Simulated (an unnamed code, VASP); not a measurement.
Given: the input of a run of VASP 6.6.1 on CoO.

Contents of INCAR:

```
SYSTEM = CoO
ALGO = Fast ; EDIFF = 1E-6
ENCUT = 520 ; GGA = PE
ISIF = 2 ; ISMEAR = -1
ISPIN = 2 ; LASPH = .True.
LCHARG = .False. ; LMAXMIX = 4
LORBIT = 11 ; LREAL = .False.
LWAVE = .False. ; MAGMOM = 3.5 0
NELM = 150 ; PREC = Accurate
SIGMA = 0.05
```

KPOINTS

```
k-points
0
Gamma
  11 11 11
  0 0 0
```

Contents of POSCAR:

```
CoO
1.0
    0.0000000000      2.1315000000      2.1315000000
    2.1315000000      0.0000000000      2.1315000000
    2.1315000000      2.1315000000      0.0000000000
Co O
1 1
Direct
    0.0000000000      0.0000000000      0.0000000000
    0.5000000000      0.5000000000      0.5000000000
```

Potentials or basis: VASP PAW PBE potentials, release 64 (Co, O).

Command:

```sh
$ cat potpaw_PBE.64/Co/POTCAR potpaw_PBE.64/O/POTCAR > POTCAR
$ mpirun -np 1 vasp_std > vasp.out
```

Question: Set up the same calculation for the unnamed code. Potentials there: unnamed-code PAW.

Answer: As run (the cutoff follows the program's own potentials):

input.yaml

```yaml
crystal:
  lattice:
    - [0.0, 2.1315, 2.1315]
    - [2.1315, 0.0, 2.1315]
    - [2.1315, 2.1315, 0.0]
  atoms:
    - { symbol: Co, position: [0.0, 0.0, 0.0], spin: 2.0 }
    - { symbol: O, position: [0.5, 0.5, 0.5] }
hamiltonian:
  xc: pbe
  pseudopotentials: { kind: paw }
magnetization:
  spin_polarized: true
kpoints:
  mp_grid: { grid: [11, 11, 11] }
scf:
  occupations: { method: fermi_dirac, width: 0.05 }
output:
  forces: true
  stress: true
  eigenvalues: true
```

Potentials or basis: unnamed-code PAW.

The run is started by

```console
$ dft run input.yaml --threads 1 --pin off --max-ram 3584MiB --backend cpu --events-out ev --progress --plain --runs-dir out
```

Both were run:

|  | VASP | unnamed code | unnamed code less VASP |
| --- | --- | --- | --- |
| gap on the k mesh at the Fermi level (eV) | none | none | - |
| pressure (GPa) | -2.5 | -1.8 | +0.60 |
| net moment per atom (μB) | 1.45 | 1.46 | +0.015 |
| size of the moment on the site where the two differ most (μB) | 2.55 | 2.49 | -0.061 |

Site moments also hang on the region over which each program counts them. A gap of «none» marks a metal or a gap that the smearing closes. With one functional, cell and mesh, what is left measures potentials, basis and numerics. The two sets of potentials don't hold the same shells in valence.

Caveats: a cell with one magnetic atom can't hold antiferromagnetic order, which such compounds often take; semilocal functionals often make such compounds metallic where correlation or magnetic order opens a gap, which also shifts bond lengths; the pressure holds a Pulay correction of +0.7 GPa for the finite cutoff (unnamed code). With open d or f shells a metallic result of PBE can be an artefact of self-interaction; +U or a hybrid may open a gap.

Cost of the runs:

|  | VASP | unnamed code |
| --- | --- | --- |
| wall time | not given | 3.9 s |
| run on | 1 core | 1 thread |
| processor | Intel Xeon 6975P-C (Granite Rapids) | Intel Xeon at 2.3 GHz |
| launch command | `mpirun -np 1 vasp_std > vasp.out` | `dft run input.yaml --threads 1 --pin off --max-ram 3584MiB --backend cpu --events-out ev --progress --plain --runs-dir out` |

Each time is that of a single run on a host shared with other jobs, which can slow it. A run may also have computed things that aren't shown. The unnamed code was a development build.
